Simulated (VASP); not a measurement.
# MgSe: optical spectrum of independent particles, by functional and spin-orbit coupling

MgSe, Fm-3m (no. 225), 2 atoms in the cell.

| Functional | Spin-orbit coupling | ε at zero frequency, electronic | Refractive index at 633 nm | Refractive index at 1064 nm | Direct gap on the mesh (eV) | Time (s) |
|---|---|---|---|---|---|---|
| PBE | no | 7.11 | 2.85 | 2.72 | 2.60 | 4.0 |
| LDA | no | 7.41 | 2.94 | 2.79 | 2.40 | 3.3 |
| PBEsol | no | 7.28 | 2.90 | 2.76 | 2.50 | 3.7 |
| r2SCAN | no | 5.95 | 2.55 | 2.48 | 3.50 | 24 |
| TB-mBJ | no | 5.62 | 2.47 | 2.40 | 3.81 | 24 |
| TPSS | no | 6.68 | 2.73 | 2.63 | 2.93 | 23 |
| PBE | yes | 7.12 | 2.85 | 2.73 | 2.46 | 12 |
| TB-mBJ | yes | 5.63 | 2.47 | 2.40 | 3.68 | 99 |

Limits: The pull between electron and hole is left out; rows 1, 2, 3, 4, 6, 7: the onset follows the functional's gap, which semilocal functionals usually make too small.

## Input of the first row

INCAR:
```
SYSTEM = MgSe
PREC     = Accurate       ! precision mode
ENCUT    = 250            ! plane-wave cutoff, eV
ISMEAR   = 0              ! smearing method
SIGMA    = 0.02           ! smearing width, eV
EDIFF    = 1E-7           ! SCF threshold, eV
LASPH    = .TRUE.         ! aspherical terms in the spheres
KPAR     = 4            
LWAVE    = .TRUE.         ! write WAVECAR
LCHARG   = .FALSE.        ! write CHGCAR
LOPTICS  = .TRUE.         ! frequency-dependent dielectric function
ALGO     = Normal         ! electronic algorithm
NBANDS   = 20             ! bands
NEDOS    = 2000           ! points of the DOS
CSHIFT   = 0.1          
GGA      = PE             ! functional
```

KPOINTS:
```
k-points
0
Gamma
  10 10 10
```

POSCAR:
```
MgSe
1.0
    0.0000000000      2.7255000000      2.7255000000
    2.7255000000      0.0000000000      2.7255000000
    2.7255000000      2.7255000000      0.0000000000
Se Mg
1 1
Direct
    0.5000000000      0.5000000000      0.5000000000
    0.0000000000      0.0000000000      0.0000000000
```

Commands:
```
cat potpaw_PBE.64/Se/POTCAR potpaw_PBE.64/Mg/POTCAR > POTCAR
mpirun -np 4 vasp_std > vasp.out
```

Changes of row 7 against the first:
```
- NBANDS = 20
+ NBANDS = 40
+ LSORBIT = True
+ MAGMOM = 6*0
+ GGA_COMPAT = False
- mpirun -np 4 vasp_std > vasp.out
+ mpirun -np 4 vasp_ncl > vasp.out
```

VASP 6.6.1 took 4.0 s on 4 cores (AMD EPYC 9R45 (Zen 5)), a shared host.
